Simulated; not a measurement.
## A series in volume scale on Sb

Free energy against uniform scaling of the volume at fixed shape and fractions; periodic cell, basis, potentials, k mesh and filling as listed. The results are calculated, by an electronic-structure code.

The cell before it is scaled or strained (space group Im-3m, No. 229):
```
CELL_PARAMETERS angstrom
-1.72500 1.72500 1.72500
1.72500 -1.72500 1.72500
1.72500 1.72500 -1.72500
ATOMIC_POSITIONS crystal
Sb 0.00000 0.00000 0.00000
```

Settings of every row: functional PBE; dispersion none; potentials PAW; wave cutoff 462.59 eV; density cutoff 1850.4 eV; k mesh 12x12x12; k shift 0x0x0; occupations cold; smearing width 0.15 eV; spin none.

Limits: coarse k mesh, up to 40 meV an atom off; minimum outside the range.

```
row  volume scale  V (Å³/atom)  energy above lowest point (meV/atom)
  1          0.92       18.889                                 693.8
  2        0.9467       19.437                                 531.5
  3        0.9733       19.984                                 391.1
  4             1       20.532                                     ?
  5        1.0267        21.08                                 165.4
  6        1.0533       21.626                                    76
  7          1.08       22.174                                     0
```

Question: what energy above lowest point should row 4 give?

Worked fit of energy above lowest point. Take u = (V_r/V)^(2/3) − 1 with V_r = 20.532 Å³ an atom, which is twice the finite (Eulerian) strain; such expansions in the strain, on which the Birch-Murnaghan equation of state is built, carry the rest volume and the bulk modulus. The shown rows have u = 0.05718, 0.03721, 0.0182, -0.01741, -0.03402, -0.05. Least squares give energy above lowest point = 269.72 + 6335.8 × u + 18868 × u² meV/atom; a straight line predicts inner rows, each left out in turn, worse (root mean square 20 against 0.28 meV/atom). The rows lie off it by 0.1, -0.1, -0.2, 0.3, 0.0, -0.1. The withheld row has u = 0, so the fit gives 269.72 + 6335.8 × (0) + 18868 × (0)² = 269.7 meV/atom.

The calculation gave 269.8 meV/atom. The fit lies 0.1 meV/atom (0.014 % of the column's range) below it, one unit of the last digit.

Run times: 7 timed runs behind this needed 0.67 to 0.75 s of wall time each (median 0.71 s), on one thread of Arm Neoverse V2. The hosts were shared, and the program was a development build.
